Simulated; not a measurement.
## Stress against strain in Zr

```yaml
crystal:
  lattice:
    - [-1.81000, 1.81000, 1.81000]
    - [1.81000, -1.81000, 1.81000]
    - [1.81000, 1.81000, -1.81000]
  atoms:
    - { symbol: Zr, position: [0.00000, 0.00000, 0.00000] }
```

The cell comes from COD entry 9008559, which wasn't checked; take it as a given geometry.

Level of theory: DFT, LDA, all-electron LAPW, scalar-relativistic.

Numerical set-up: a Γ-centred 16×16×16 k mesh, Fermi–Dirac smearing of 0.03 eV, basis error target 0.5 meV/atom, no spin polarisation.

The strain is applied along the Cartesian axes of the cell as listed (γ is the engineering shear, twice εxy = εyz = εzx). Fractional coordinates are held (clamped ions).

σ is the change of stress from the unstrained cell, whose pressure is -9.53 GPa (positive in compression); in σ tension is positive, so slopes are stress–strain coefficients at that pressure. In a metal the k mesh adds noise.

Only quantities that a quadratic follows smoothly over the whole series are listed; rougher ones are left out.

```csv
γ,σxy (GPa)
-0.0200,-0.38
0.0000,0.00
0.0100,0.25
0.0200,0.56
```

Problem. Fit the series and read off the stiffness at zero strain.

Solution. Least-squares fits y = p0 + p1 x + p2 x² to the rows give σxy (GPa): p1 = 23.4, p2 = 230. So C44 (clamped ions) = 23 GPa.

Problem. One run, at γ = -0.0100, is withheld. Predict its row.

Solution. The fits give -0.21; the run gave -0.19.

Time and hardware: 5 timed runs behind this took 9.6 to 36 s of wall time each (median 34 s), on one thread of Arm Neoverse V2 or Intel Xeon Platinum 8488C (Sapphire Rapids). Launch command: `dft run input.yaml --threads 1 --pin off --max-ram 3072MiB --backend cpu --events-out ev --progress --plain --runs-dir out`. The hosts were shared, so the times are rough. The program was a development build.
